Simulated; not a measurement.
The system is NbB2.

```
CELL_PARAMETERS angstrom
3.08600 0.00000 0.00000
-1.54300 2.67255 0.00000
0.00000 0.00000 3.30600
ATOMIC_POSITIONS crystal
Nb 0.00000 0.00000 0.00000
B 0.66667 0.33333 0.50000
B 0.33333 0.66667 0.50000
```

```yaml
Program: an electronic-structure code
Task: relaxation of cell and atoms
Functional: PBEsol
Dispersion: D3(BJ)
Potentials_or_basis: built-in PAW
Cutoff: "420 eV (not typed: the program's choice for these potentials)"
k_mesh: 10 × 10 × 8
Occupations: fermi-dirac, width 0.05 eV
Spin: no spin polarisation
```

At the start: volume 9.09 Å³/atom.

Question: Where does the relaxation end?

Answer: It ends after 7 steps and the volume is 8.88 Å³/atom (-2.3 %); space group P6/mmm (No. 191, to 0.05 Å).

Step by step:
| step | energy change (eV) | largest force (eV/Å) | volume (Å³) |
| --- | --- | --- | --- |
| 1 | 0.0000 | 0.0000 | 27.27 |
| 2 | -0.0146 | 0.0000 | 26.49 |
| 3 | -0.0159 | 0.0000 | 26.65 |
| 4 | -0.0160 | 0.0000 | 26.64 |
| 5 | -0.0153 | 0.0000 | 26.64 |
| 6 | -0.0153 | 0.0000 | 26.64 |
| 7 | -0.0153 | 0.0000 | 26.64 |

Final structure:
```yaml
crystal:
  lattice:
    - [3.07217, 0.00000, 0.00000]
    - [-1.53609, 2.66058, 0.00000]
    - [0.00000, 0.00000, 3.25865]
  atoms:
    - { symbol: Nb, position: [0.00000, 0.00000, 0.00000] }
    - { symbol: B, position: [0.66667, 0.33333, 0.50000] }
    - { symbol: B, position: [0.33333, 0.66667, 0.50000] }
```

Caveat: the plane-wave basis is chosen anew once the cell has moved, so the energies of steps on either side of that aren't comparable; pairwise dispersion overbinds metals, which lowers pressure and volume; the PAW data sets come from PBE, with cores solved anew for the run's functional, which leaves a small shift of forces and pressure.

Cost: the PBEsol+D3(BJ) cell relaxation behind this (3 atoms in its input) took 4.6 s of wall time on 2 threads of Intel Xeon Platinum 8488C (Sapphire Rapids), with a peak memory of 0.41 GiB. Launch command: `dft run input.yaml --threads 2 --pin off --max-ram 5632MiB --backend cpu --events-out ev --progress --plain --runs-dir out`. The host was shared, and the program was a development build.
